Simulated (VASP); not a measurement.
## CrSe2 under changes of volume

One of the cells (21.159 Å³/atom); the others are scaled copies at fixed shape and fractional positions:

```
Se Cr
1.0
     3.55143    0.00000    0.00000
    -1.77572    3.07563    0.00000
     0.00000    0.00000    5.81126
Se Cr
2 1
Direct
  0.33333 0.66667 0.24715
  0.66667 0.33333 0.75285
  0.00000 0.00000 0.00000
```

The cell comes from a database or a generator and needn't be the stable form of this composition.

- Program: VASP 6.6.1
- Functional: PBE
- Potentials or basis: VASP PAW PBE potentials, release 64 (Se, Cr_pv)
- Cutoff: 520 eV
- k mesh: 9 × 9 × 5
- Occupations: fermi-dirac, width 0.05 eV
- Spin: collinear spin, ferromagnetic start
- Starting moments: [0.0, 0.0, 3.0] μB

```tsv
volume (Å³/atom)	energy over the lowest point (meV/atom)	pressure (GPa)	moment (μB per cell)	largest force (eV/Å)
19.499	22.97	6.0	2.16	0.716
19.914	?	?	?	?
20.329	2.31	2.1	2.19	0.304
21.159	0.00	-1.1	2.21	0.049
21.573	4.58	-2.4	2.22	0.205
21.988	12.47	-3.6	2.23	0.350
```

Problem. What does the run at 19.914 Å³/atom give?

Solution. Energy over the lowest point 10.10 meV/atom; pressure 4.0 GPa; moment 2.18 μB per cell; largest force 0.502 eV/Å.

Worked out: A Birch-Murnaghan fit of order 3 (a polynomial in V^(-2/3)) to the other rows has its minimum at 20.85 Å³/atom with B0 = V·E''(V) = 77 GPa and B' = 4.4 at fixed shape and positions, which overstates the stiffness. It gives 10.09 meV/atom at 19.914 Å³/atom, against the run's 10.10, and -dE/dV = 4.0 GPa, against 4.0. A straight line through the other rows of the moment, of slope 0.0276 μB per Å³/atom, gives 2.17 μB, against the run's 2.18.

Energies are extrapolated to zero smearing.

Caveats: this functional lacks dispersion, which binds the layers, so the pressure and a relaxed spacing across them are unreliable; a cell with one magnetic atom can't hold antiferromagnetic order, which such compounds often take.

Time and hardware: 6 timed runs behind this (PBE equation of state; inputs of 3 atoms) needed 1.9 to 2.7 min of wall time each (median 2.3 min), on one MPI rank of Intel Xeon Platinum 8488C (Sapphire Rapids). Launch command: `mpirun -np 1 vasp_std > vasp.out`. The hosts were shared with other jobs, which can slow a run.
